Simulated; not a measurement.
LiH with Cl replacing H: Gradients around a point defect

Defect: Cl replacing H, neutral cell, 54 atoms; a supercell of LiH (rock salt type, Fm-3m) built from a computed structure from the Materials Project (it need not be an observed phase), with all atoms left at the host's positions.

Space group Fm-3m (No. 225); a = 12.0517 Å.

| site | Wyckoff | site symmetry | x | y | z |
| --- | --- | --- | --- | --- | --- |
| Li1 | 32f | .3m | 0.3333 | 0.8333 | 0.8333 |
| Li2 | 24e | 4m.m | 0.5000 | 0.0000 | 0.8333 |
| Li6 | 48h | m.m2 | 0.8333 | 0.1667 | 0.0000 |
| Li27 | 4a | m-3m | 0.0000 | 0.5000 | 0.5000 |
| Cl | 4b | m-3m | 0.5000 | 0.0000 | 0.0000 |
| H29 | 48i | m.m2 | 0.6667 | 0.1667 | 0.0000 |
| H32 | 32f | .3m | 0.8333 | 0.1667 | 0.1667 |
| H42 | 24e | 4m.m | 0.0000 | 0.5000 | 0.3333 |

One atom of each set is listed; the run and its k-mesh use a cell of 54 atoms with edges of 8.52, 8.52, 8.52 Å.

All values are calculated (DFT, PBE, plane waves and PAW, scalar-relativistic, 420 eV cutoff, Γ-centred 3×3×3 k-points, Fermi–Dirac smearing 0.01 eV), not measured.

C_Q = eQV_zz/h, which is 24.18 MHz for Q = 1 b and V_zz = 10²¹ V/m²; η = (V_xx − V_yy)/V_zz.

Moments used: Q(35Cl) = -81.12 mb; Q(7Li) = -40.10 mb; Q(2H) = 2.858 mb.

**Question.** List the sites by distance from the defect with their parameters.

**Answer.** The run is not spin-polarised.

| site | atoms alike | distance (Å) | V_zz (10²¹ V/m²) | η | C_Q (MHz) |
| --- | --- | --- | --- | --- | --- |
| Cl | 1 | 0.00 | 0.00 | – | 0 |
| Li2 | 6 | 2.01 | 0.077 | 0.00 | -0.075 |
| H29 | 12 | 2.84 | 0.016 | 0.35 | 0.001 |
| Li1 | 8 | 3.48 | 0.005 | 0.00 | -0.005 |
| H42 | 6 | 4.02 | <0.005 | – | ≈0 |
| Li6 | 12 | 4.49 | <0.005 | – | ≈0 |
| H32 | 8 | 4.92 | <0.005 | – | ≈0 |
| Li27 | 1 | 6.03 | 0.00 | – | 0 |

In the pure host every site is cubic and has no gradient, so all of these come from the defect and its images; values under about 0.05 can also be numerical noise.

The impurity has 6 Li at 2.01 Å.

The defect repeats with the cell of 54 atoms, so it feels its images. Li6, H32 and Li27 lie about as near to a second image as to the first, so V_zz and η there (zeros too) aren't those beside a lone defect. The neighbours have not yet relaxed around the defect (largest force 1.8 eV/Å), and relaxing can change the values around it severalfold.

Timing: the run behind this (54 atoms in its input) took 9.5 s of wall time on one thread of AMD EPYC 9R45 (Zen 5). The command was `dft run input.yaml --threads 1 --pin off --max-ram 2560MiB --backend cpu --events-out ev --progress --plain --runs-dir out`. The machine was shared, and the program was a development build.
